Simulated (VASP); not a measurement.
# InP: convergence, self-consistent run

InP, P1 (no. 1), 2 atoms in the cell. PBE; PAW potentials In_d, P (PBE set). VASP 6.6.1. The atoms are moved at random off their ideal places.

Wanted: energy within 1 meV/atom; forces within 0.005 eV/Å; pressure within 0.1 GPa.

POSCAR:
```
InP
1.0
    0.0000000000      2.9305000000      2.9305000000
    2.9305000000      0.0000000000      2.9305000000
    2.9305000000      2.9305000000      0.0000000000
In P
1 1
Direct
   -0.0043610000      0.0000520000     -0.0022090000
    0.7491180000      0.7445280000      0.7509750000
```

## One numerical tag moved

| One numerical tag moved | Energy less reference (meV/atom) | Forces, largest deviation (eV/Å) | Pressure (GPa) | SCF iterations | Time (s) |
|---|---|---|---|---|---|
| default | 0.0 | 0.0000 | 3.29 | 16 | 64 |
| LCORR = F | 0.0 | 0.0000 | 3.29 | 16 | 68 |
| LMAXPAW = -1 | -1.6 | 0.0010 | 3.17 | 13 | 59 |
| NDAV = 2 | 0.0 | 0.0000 | 3.29 | 16 | 62 |
| EBREAK = 1e-10 | 0.0 | 0.0000 | 3.29 | 16 | 65 |
| LDIAG = F | 0.0 | 0.0000 | 3.29 | 13 | 61 |
| RANDOM_GENERATOR = pcg_32 | 0.0 | 0.0000 | 3.29 | 16 | 63 |
| LMAXPAW = 0 | -0.2 | 0.0004 | 3.29 | 16 | 63 |
| WEIMIN = 0.0 | 0.0 | 0.0000 | 3.29 | 16 | 64 |

## Question

For each series: keep the first row unless others stay within half of the tolerance and take at least 30 % less time, and then take the fastest.

## Answer

- one numerical tag moved: default

## The input

INCAR:
```
SYSTEM = InP
PREC = Accurate ; ENCUT = 520
EDIFF = 1E-7 ; ISMEAR = 0
SIGMA = 0.02 ; LREAL = .False.
LASPH = .True. ; ALGO = Normal
NELM = 100 ; ISIF = 2
LWAVE = .False. ; LCHARG = .False.
```

KPOINTS:
```
k-points
0
Gamma
  7 7 7
```

Commands:
```
cat potpaw_PBE.64/In_d/POTCAR potpaw_PBE.64/P/POTCAR > POTCAR
mpirun -np 1 vasp_std > vasp.out
```

The chosen input took VASP 6.6.1 64 s on 1 core (AMD EPYC 9R45 (Zen 5)), a shared host.

## An input that fails: LMAXPAW = -1 without LASPH

It runs to its end, but against the unchanged starting input it is off by 1.6 meV/atom in the energy, 0.0010 eV/Å in the forces, 0.12 GPa in the pressure.

Changes against the starting input:
```
- LASPH = True
+ LASPH = False
+ LMAXPAW = -1
```
